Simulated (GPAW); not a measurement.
# BiSb in GPAW: convergence with k mesh

Crystal: BiSb.

```
CELL_PARAMETERS angstrom
2.22630 1.28535 3.97515
-2.22630 1.28535 3.97515
0.00000 -2.57070 3.97515
ATOMIC_POSITIONS crystal
Bi 0.23197 0.23197 0.23197
Sb 0.76803 0.76803 0.76803
```

The cell comes from a database or a generator and needn't be the stable form of this composition.

| Quantity | Value |
| --- | --- |
| Program | GPAW 26.7.0 |
| Task | convergence study |
| Functional | r2SCAN |
| Potentials or basis | GPAW PAW data sets (gpaw-data 1.2.1) |
| Cutoff | 600 eV |
| Basis | pw |
| k mesh | 2 × 2 × 2 |
| Occupations | fermi-dirac, width 0.05 eV |
| Spin | no spin polarisation |

These are the settings of the first run; the series varies k mesh, with any setting tied to it.

Hardware: 1 thread of Intel(R) Xeon(R) 6975P-C (Granite Rapids), on a shared host.

The values tried are 2 × 2 × 2, 3 × 3 × 3, 4 × 4 × 4, 5 × 5 × 5, 6 × 6 × 6, 7 × 7 × 7, 8 × 8 × 8, loosest first. From which on does the pressure stay within 0.1 GPa of the tightest run that finished?

From 6 × 6 × 6 on.

| k mesh | energy less the tightest run, at zero smearing (meV/atom) | pressure (GPa) | largest force (eV/Å) | gap on the mesh (eV) | SCF cycles | CPU time (s) | peak memory (GiB) |
| --- | --- | --- | --- | --- | --- | --- | --- |
| 2 × 2 × 2 | 783.74 | 5.81 | 2.449 | 0.451 | 12 | 13 | 0.36 |
| 3 × 3 × 3 | -63.63 | -0.12 | 0.187 | 1.501 | 11 | 17 | 0.36 |
| 4 × 4 × 4 | -25.63 | -0.26 | 0.266 | 0.467 | 11 | 33 | 0.37 |
| 5 × 5 × 5 | -15.24 | -0.28 | 0.136 | 0.408 | 11 | 45 | 0.38 |
| 6 × 6 × 6 | -7.44 | -0.14 | 0.102 | 0.199 | 11 | 77 | 0.4 |
| 7 × 7 × 7 | -4.72 | -0.19 | 0.047 | 0.338 | 11 | 100 | 0.41 |
| 8 × 8 × 8 | 0.00 | -0.13 | 0.048 | 0.086 | 11 | 150 | 0.44 |

Against the tightest run, the largest force stays within 0.005 eV/Å from 7 × 7 × 7 on. Not settled before the last step: the energy (to 1 meV/atom), the gap on the mesh (to 0.01 eV). Meshes of other sizes hit other points, so gaps and Fermi surfaces needn't settle smoothly. The tightest run that finished is the yardstick and may itself not be fully converged.

Caveat, for the tightest run too: the PAW data sets were made with another functional, which shifts forces and pressure a little; spin-orbit coupling is left out, which as a rule narrows the gap of such compounds by several tenths of an eV.
